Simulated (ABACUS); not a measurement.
# TiSe2 (P-3m1) in ABACUS: single point with r2SCAN

Aim: the single point of TiSe2 with r2SCAN.

The COD entry that gives the cell may itself be a prediction, so a difference from it is no test against experiment.

All numbers are computed with ABACUS 3.10.1; they aren't measurements. Logs are shortened: lines on timing, memory, paths and dates and some standing lists are left out, and cuts for length are marked.

### Step 1. The crystal as given

Symmetry: P-3m1, No. 164, trigonal system. Conventional cell: a = 3.536 Å, b = 3.536 Å, c = 6.004 Å, α = 90.00°, β = 90.00°, γ = 120.00°. Around Se (site symmetry 3m) lie 3 Ti at 2.55 Å. Ti (site symmetry -3m) has 6 Se at 2.55 Å as nearest neighbours.

### Step 2. Single point, r2SCAN

Input file run_abacus.py:

```python
"""ABACUS run from a structure file: ASE reads it, the script writes STRU, KPT and INPUT."""
import re
import subprocess
from ase.io import read
from ase.units import Bohr

atoms = read("TiSe2.cif")
atoms = atoms[(-atoms.numbers).argsort(kind="stable")]  # ABACUS lists atoms element by element
pseudo = {'Se': 'Se_ONCV_PBE-1.2.upf', 'Ti': 'Ti_ONCV_PBE-1.2.upf'}
orbital = {}
magmoms = None
kmesh = [6, 6, 3]
params = {
    'suffix': 'TiSe2',
    'calculation': 'scf',
    'basis_type': 'pw',
    'pseudo_dir': './',
    'symmetry': 1,
    'dft_functional': 'MGGA_X_R2SCAN+MGGA_C_R2SCAN',
    'ecutwfc': 101,
    'pseudo_rcut': 10,
    'nspin': 1,
    'nbands': 22,
    'ks_solver': 'dav',
    'smearing_method': 'fd',
    'smearing_sigma': 0.00367493,
    'scf_thr': 1e-08,
    'scf_nmax': 100,
    'mixing_type': 'broyden',
    'mixing_beta': 0.7,
    'cal_force': 1,
    'cal_stress': 1,
    'mixing_tau': 1,
    'out_chg': 1,
    'out_pot': 2,
    'out_elf': 1,
}

symbols = atoms.get_chemical_symbols()
elements = list(dict.fromkeys(symbols))
lines = ["ATOMIC_SPECIES"] + [f"{e} {atoms.get_masses()[symbols.index(e)]:.4f} {pseudo[e]}" for e in elements]
if orbital:
    lines += ["", "NUMERICAL_ORBITAL"] + [orbital[e] for e in elements]
lines += ["", "LATTICE_CONSTANT", f"{1 / Bohr:.10f}", "", "LATTICE_VECTORS"]
lines += [" ".join(f"{x:.10f}" for x in v) for v in atoms.cell]
lines += ["", "ATOMIC_POSITIONS", "Direct"]
for e in elements:
    lines += ["", e, "0.0", str(symbols.count(e))]
    for i, p in enumerate(atoms.get_scaled_positions(wrap=False)):
        if symbols[i] == e:
            mag = "" if magmoms is None else " mag " + " ".join(str(x) for x in (magmoms[i] if isinstance(magmoms[i], list) else [magmoms[i]]))
            lines.append(" ".join(f"{x:.10f}" for x in p) + " 1 1 1" + mag)
open("STRU", "w").write("\n".join(lines) + "\n")
open("KPT", "w").write("K_POINTS\n0\nGamma\n%d %d %d 0 0 0\n" % tuple(kmesh))
open("INPUT", "w").write("INPUT_PARAMETERS\n" + "".join(f"{k:<20s}{v}\n" for k, v in params.items()))

done = subprocess.run(['mpirun', '-np', '4', 'abacus'])
if done.returncode:
    raise SystemExit(done.returncode)
log = open("OUT.TiSe2/running_scf.log").read()
print("final energy (eV):", re.findall(r"FINAL_ETOT_IS (\S+)", log))
```

Input file TiSe2.cif:

```cif
data_TiSe2
_cell_length_a 3.53600000
_cell_length_b 3.53600000
_cell_length_c 6.00400000
_cell_angle_alpha 90.00000000
_cell_angle_beta 90.00000000
_cell_angle_gamma 120.00000000
_space_group_name_H-M_alt 'P1'
_space_group_name_Hall 'P 1'
_space_group_IT_number 1
loop_
_space_group_symop_operation_xyz
'x,y,z'
loop_
_atom_site_label
_atom_site_type_symbol
_atom_site_symmetry_multiplicity
_atom_site_Wyckoff_symbol
_atom_site_fract_x
_atom_site_fract_y
_atom_site_fract_z
_atom_site_occupancy
Se1 Se 1 a 0.6666666667 0.3333333333 0.7448000000 1
Se2 Se 1 a 0.3333333333 0.6666666667 0.2552000000 1
Ti1 Ti 1 a 0.0000000000 0.0000000000 0.0000000000 1
```

Potentials or basis: SG15 ONCV 1.2 PBE, plane waves.

Run with:

```console
OMP_NUM_THREADS=1 python run_abacus.py > log
```

running log:

```text
ABACUS v3.10.1

               Atomic-orbital Based Ab-initio Computation at UStc

 ------------------------------------------------------------------------------------

 READING GENERAL INFORMATION
                           global_out_dir = OUT.TiSe2/
                           global_in_card = INPUT
                               pseudo_dir = ./
[... 8 lines left out ...]

 READING ATOM TYPE 1
                               atom label = Se
                      L=0, number of zeta = 1
                      L=1, number of zeta = 1
                      L=2, number of zeta = 1
             number of atom for this type = 2

 READING ATOM TYPE 2
                               atom label = Ti
                      L=0, number of zeta = 1
                      L=1, number of zeta = 1
                      L=2, number of zeta = 1
             number of atom for this type = 1

                        TOTAL ATOM NUMBER = 3
DIRECT COORDINATES
    atom                   x                   y                   z     mag                  vx                  vy                  vz
taud_Se1            0.6666666667        0.3333333333        0.7448000000  0.0000        0.0000000000        0.0000000000        0.0000000000
taud_Se2            0.3333333333        0.6666666667        0.2552000000  0.0000        0.0000000000        0.0000000000        0.0000000000
taud_Ti1            0.0000000000        0.0000000000        0.0000000000  0.0000        0.0000000000        0.0000000000        0.0000000000

                          Volume (Bohr^3) = 438.725
                             Volume (A^3) = 65.0123

 Lattice vectors: (Cartesian coordinate: in unit of a_0)
               +3.536                  +0                  +0
               -1.768            +3.06227                  +0
                   +0                  +0              +6.004
 Reciprocal vectors: (Cartesian coordinate: in unit of 2 pi/a_0)
            +0.282805           +0.163278                  -0
                   -0           +0.326556                  -0
                   +0                  -0           +0.166556
 The esolver type has been set to : ksdft_pw

                PAO radial cut off (Bohr) = 10

 Read in pseudopotential file is Se_ONCV_PBE-1.2.upf
                     pseudopotential type = NC
          exchange-correlation functional = PBE
                 nonlocal core correction = 0
                        valence electrons = 6
                                     lmax = 2
                           number of zeta = 0
                     number of projectors = 6
                           L of projector = 0
                           L of projector = 0
                           L of projector = 1
                           L of projector = 1
                           L of projector = 2
                           L of projector = 2
 XC functional updated to : MGGA_X_R2SCAN+MGGA_C_R2SCAN
          exchange-correlation functional = MGGA_X_R2SCAN+MGGA_C_R2SCAN
                PAO radial cut off (Bohr) = 10

 Read in pseudopotential file is Ti_ONCV_PBE-1.2.upf
                     pseudopotential type = NC
          exchange-correlation functional = PBE
                 nonlocal core correction = 0
                        valence electrons = 12
                                     lmax = 2
                           number of zeta = 0
                     number of projectors = 6
                           L of projector = 0
                           L of projector = 0
                           L of projector = 1
                           L of projector = 1
                           L of projector = 2
                           L of projector = 2
 XC functional updated to : MGGA_X_R2SCAN+MGGA_C_R2SCAN
          exchange-correlation functional = MGGA_X_R2SCAN+MGGA_C_R2SCAN
     initial pseudo atomic orbital number = 0

 SETUP THE ELECTRONS NUMBER
            electron number of element Se = 6
      total electron number of element Se = 12
            electron number of element Ti = 12
      total electron number of element Ti = 12
            AUTOSET number of electrons:  = 24
                           occupied bands = 12
                                   NBANDS = 22
                                   NLOCAL = 27

%%%%%%%%%%%%%%%%%%%%%%%%%%%%%%%%%%%%%%%%%%%%%%%%%%%%%%%%%%%%%%%%%%%%%%%%%%%%%%%%%%%%%%%%%%%%%%%%%%%%%%%%%%
 Warning: the number of valence electrons in pseudopotential > 4 for Ti: [Ar] 3d2 4s2
 Pseudopotentials with additional electrons can yield (more) accurate outcomes, but may be less efficient.
 If you're confident that your chosen pseudopotential is appropriate, you can safely ignore this warning.
%%%%%%%%%%%%%%%%%%%%%%%%%%%%%%%%%%%%%%%%%%%%%%%%%%%%%%%%%%%%%%%%%%%%%%%%%%%%%%%%%%%%%%%%%%%%%%%%%%%%%%%%%%

 SETUP THE PLANE WAVE BASIS
 energy cutoff for charge/potential (unit:Ry) = 404
            fft grid for charge/potential = [ 45, 45, 75 ]
                        fft grid division = [ 1, 1, 1 ]
        big fft grid for charge/potential = [ 45, 45, 75 ]
                                     nbxx = 38475
                                     nrxx = 38475

 SETUP PLANE WAVES FOR CHARGE/POTENTIAL
                    number of plane waves = 60001
                         number of sticks = 1237

 PARALLEL PW FOR CHARGE/POTENTIAL
     PROC   COLUMNS(POT)             PW
[... 54 lines left out ...]
                                       C3 = 2
                                       C4 = 0
                                       C6 = 0
                                       S1 = 3
                                       S3 = 0
                                       S4 = 0
                                       S6 = 2
               POINT GROUP IN SPACE GROUP = D_3d

 SETUP K-POINTS
                                    nspin = 1
                   Input type of k points = Monkhorst-Pack(Gamma)
                                   nkstot = 108
                       right hand lattice = 1
(for reciprocal lattice: )
                             BRAVAIS TYPE = 4
                     BRAVAIS LATTICE NAME = 04. Hexagonal cell
                                    ibrav = 4
                       right hand lattice = 1
(for k-lattice: )
                             BRAVAIS TYPE = 4
                     BRAVAIS LATTICE NAME = 04. Hexagonal cell
                                    ibrav = 4
                       right hand lattice = 1
                        ROTATION MATRICES = 24
                               nkstot_ibz = 17
K-POINTS REDUCTION ACCORDING TO SYMMETRY
     IBZ    DIRECT_X    DIRECT_Y    DIRECT_Z  WEIGHT  ibz2bz
       1  0.00000000  0.00000000  0.00000000  0.0093       0
       2 -0.16666667  0.16666667  0.00000000  0.0556       1
       3 -0.33333333  0.33333333  0.00000000  0.0556       2
       4  0.50000000  0.50000000  0.00000000  0.0278       3
       5 -0.16666667  0.33333333  0.00000000  0.0556       7
       6  0.50000000  0.33333333  0.00000000  0.1111       8
[... 9 lines left out ...]
      16  0.33333333  0.50000000  0.33333333  0.1111      45
      17  0.33333333  0.33333333  0.33333333  0.0370      50

                               nkstot now = 17
[... K-POINTS DIRECT COORDINATES: 17 rows ...]

           k-point number in this process = 17
       minimum distributed K point number = 17
[... stars of the k points ...]

[... K-POINTS CARTESIAN COORDINATES: 17 rows ...]

[... K-POINTS DIRECT COORDINATES: 17 rows ...]

 SETUP PLANE WAVES FOR WAVE FUNCTIONS
     energy cutoff for wavefunc (unit:Ry) = 101
              fft grid for wave functions = [ 45, 45, 75 ]
                    number of plane waves = 9849
                         number of sticks = 367

 PARALLEL PW FOR WAVE FUNCTIONS
     PROC   COLUMNS(POT)             PW
        1             91           2459
        2             92           2464
        3             92           2462
        4             92           2464
 --------------- sum -------------------
        4            367           9849

 SETUP NONLOCAL PSEUDOPOTENTIALS IN PLANE WAVE BASIS
 Se non-local projectors:
 projector 1 L=0
 projector 2 L=0
 projector 3 L=1
 projector 4 L=1
 projector 5 L=2
 projector 6 L=2
 Ti non-local projectors:
 projector 1 L=0
 projector 2 L=0
 projector 3 L=1
 projector 4 L=1
 projector 5 L=2
 projector 6 L=2
      TOTAL NUMBER OF NONLOCAL PROJECTORS = 54

 Init Non-Local PseudoPotential table :
 Init Non-Local-Pseudopotential done.

                                     npwx = 1923

 -------------------------------------------
 SELF-CONSISTENT
 -------------------------------------------
                                 init_chg = atomic

 PW ALGORITHM --------------- ION=   1  ELEC=   1--------------------------------

 Density error is 0.445045010514
                          Error Threshold = 0.01
----------------------------------------------------------
     Energy           Rydberg                 eV
----------------------------------------------------------
 E_KohnSham     -153.2598114050      -2085.2067095139
 E_Harris       -159.5049087551      -2170.1756180398
 E_Fermi        0.6060924575         8.2463109364
----------------------------------------------------------
[... 99 lines left out ...]
 Density error is 3.93592724337e-10
                          Error Threshold = 6.66634936425e-11
----------------------------------------------------------
     Energy           Rydberg                 eV
----------------------------------------------------------
 E_KohnSham     -153.5053805606      -2088.5478492825
 E_KS(sigma->0) -153.5049986880      -2088.5426536388
 E_Harris       -153.5053869631      -2088.5479363925
 E_band         -17.1818979590       -233.7717146970
 E_one_elec     -78.2095080603       -1064.0949473966
 E_Hartree      45.8909349294        624.3782015868
 E_xc           -22.6653141442       -308.3774193205
 E_Ewald        -98.5207295403       -1340.4432928648
 E_entropy(-TS) -0.0007637453        -0.0103912875
 E_descf        0.0000000000         0.0000000000
 E_exx          0.0000000000         0.0000000000
 E_Fermi        0.5887652727         8.0105624939
----------------------------------------------------------

 charge density convergence is achieved
 final etot is -2088.5478493 eV
 EFERMI = 8.0105624939 eV
The vacuum level is 12.239317172 eV

 STATE ENERGY(eV) AND OCCUPATIONS    NSPIN == 1
 1/17 kpoint (Cartesian) = 0.0000 0.0000 0.0000 (1888 pws)
       1       -52.7121      0.0185185
       2       -27.7263      0.0185185
       3       -27.7147      0.0185185
       4       -27.7147      0.0185185
       5       -6.78164      0.0185185
       6       -5.28320      0.0185185
[... 134 lines left out ...]
      21        17.6173    8.01775e-85
      22        18.8435        0.00000

[... levels at 11 further k points ...]

------------------------------------------------------------------------------------------
 TOTAL-FORCE (eV/Angstrom)
------------------------------------------------------------------------------------------
                       Se1         0.0000000000         0.0000000000         0.0809486101
                       Se2         0.0000000000         0.0000000000        -0.0809486101
                       Ti1         0.0000000000         0.0000000000         0.0000000000
------------------------------------------------------------------------------------------

----------------------------------------------------------------
 TOTAL-STRESS (KBAR)
----------------------------------------------------------------
         8.5966667716         0.0000000000         0.0000000000
        -0.0000000000         8.5966667715         0.0000000000
         0.0000000000         0.0000000000        15.9613349818
----------------------------------------------------------------
 TOTAL-PRESSURE: 11.051556 KBAR

 --------------------------------------------
 !FINAL_ETOT_IS -2088.5478492825382091 eV
 --------------------------------------------
```

Wall time 34 s (4 MPI ranks of Intel Xeon 6975P-C (Granite Rapids), shared host); peak memory 0.36 GiB.

Results:

| Item | Value |
| --- | --- |
| Free energy | -2088.5478 eV |
| Pressure | 1.1 GPa |
| Largest force | 0.081 eV/Å |
| Band gap on the k mesh | none (metal or under the smearing width) |

Forces on the atoms (eV/Å):
```
Se   0.000  0.000  0.081
Se   0.000  0.000 -0.081
Ti   0.000  0.000  0.000
```

Levels at points of the mesh, in eV from the Fermi level:
```tsv
k point	band 10	band 11	band 12	band 13	band 14	band 15
(0.00, 0.00, 0.00)	-0.02	0.27	0.27	0.48	0.48	0.72
(0.50, 0.50, 0.00)	-3.01	-2.61	-1.68	0.11	1.44	1.86
```

Caveat: the potentials were made for another functional, which shifts forces and pressure.
